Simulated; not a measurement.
**MoS2: the effect of functional**

MoS2:

```
Mo S
1.0
     1.55313    0.89670    5.99017
    -1.55313    0.89670    5.99017
     0.00000   -1.79340    5.99017
Mo S
1 2
Direct
  0.00000 0.00000 0.00000
  0.25000 0.25000 0.25000
  0.75000 0.75000 0.75000
```

Measurements of this composition are mostly on another form, of space group No. 194.

The cell isn't the ideal one: volume scaled by 0.94.

Alike in all runs:

* Program: an electronic-structure code
* Task: single point
* Potentials or basis: all-electron LAPW, scalar-relativistic
* Cutoff: 257 eV (chosen from the basis error)
* Basis error allowed: 0.002 eV/atom
* k mesh: 10 × 10 × 10
* Occupations: fermi-dirac, width 0.05 eV
* Spin: no spin polarisation

One run gave: pressure 14.0 GPa; largest force 1.97 eV/Å. Which functional did it use?
A. PBEsol
B. r2SCAN
C. LDA

A.

```csv
functional,pressure (GPa),largest force (eV/Å)
LDA,11.0,1.77
PBEsol,14.0,1.97
r2SCAN,18.9,2.02
```

Caveats: the cell's inner coordinates are idealised or old, which leaves forces on the atoms.

Wall times with 3 atoms in the input: PBEsol single point, 26 s; LDA single point, 28 s; r2SCAN single point, 30 s. They ran on 2 threads of Arm Neoverse V1. Each time covers all that its run computed. The hosts were shared, and the program was a development build.
